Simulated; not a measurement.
NbAs2: how the plane-wave cutoff moves the results

These are results of an electronic-structure code, DFT PBE, scalar-relativistic, plane waves, PAW, not measurements.

```xyz
6
Lattice="4.6905 -1.6902 -0.0085 4.6950 1.7028 -0.0675 -3.8932 -0.1232 6.7538" Properties=species:S:1:pos:R:3 pbc="T T T"
Nb    0.7040    0.0089    1.2510
Nb    4.8156   -0.0982    5.3573
As    3.4416   -0.0119    0.6905
As    2.1113   -0.2241    5.9361
As    6.2795   -0.0311    3.0876
As   -0.7103   -0.0198    3.5399
```

```
Γ-centred k-mesh               : 10×10×4
occupation rule                : Gaussian smearing, 0.1 eV
spin treatment                 : unpolarised
valence charge of the PAW sets : Nb 13, As 15
```

The atoms are held and the plane-wave cutoff is swept. Energies are extrapolated to zero smearing and count from the reference run, 600 eV. The cell was strained and its atoms displaced at random, so that forces don't vanish. Pressure is positive in compression and holds a correction for the finite cutoff (Pulay stress).

Times are rough; the reference took 2.4 min on 1 thread of Intel(R) Xeon(R) Processor @ 2.70GHz, with other jobs on the host, peak memory 1.4 GiB.

Q: Tried: 200, 250, 300, 350, 420, 600 eV. From which plane-wave cutoff on does the energy per atom stay within 100, 10 and 1 meV of the reference?

A: 300 for 100 meV, 350 for 10 meV, 420 for 1 meV. The reference itself isn't shown to be converged. At 350 eV, where the energy is within 10 meV, force components already agree to within 0.002 eV/Å, where the largest force is 1.478 eV/Å.

| cutoff (eV) | ΔE (meV/atom) | P (GPa) | largest change of a force component (eV/Å) | plane waves at Γ | wall time (s) |
| --- | --- | --- | --- | --- | --- |
| 200 | 3880 | 2.31 | 0.349 | 665 | 42 |
| 250 | 580 | 5.79 | 0.106 | 961 | 51 |
| 300 | 53.4 | 5.39 | 0.036 | 1241 | 54 |
| 350 | 4.15 | 5.16 | 0.002 | 1603 | 81 |
| 420 | 0.73 | 5.15 | 0.001 | 2117 | 89 |
| 600 | 0.00 | 5.14 | 0.000 | 3551 | 150 |

7 further runs of this set didn't finish or converge.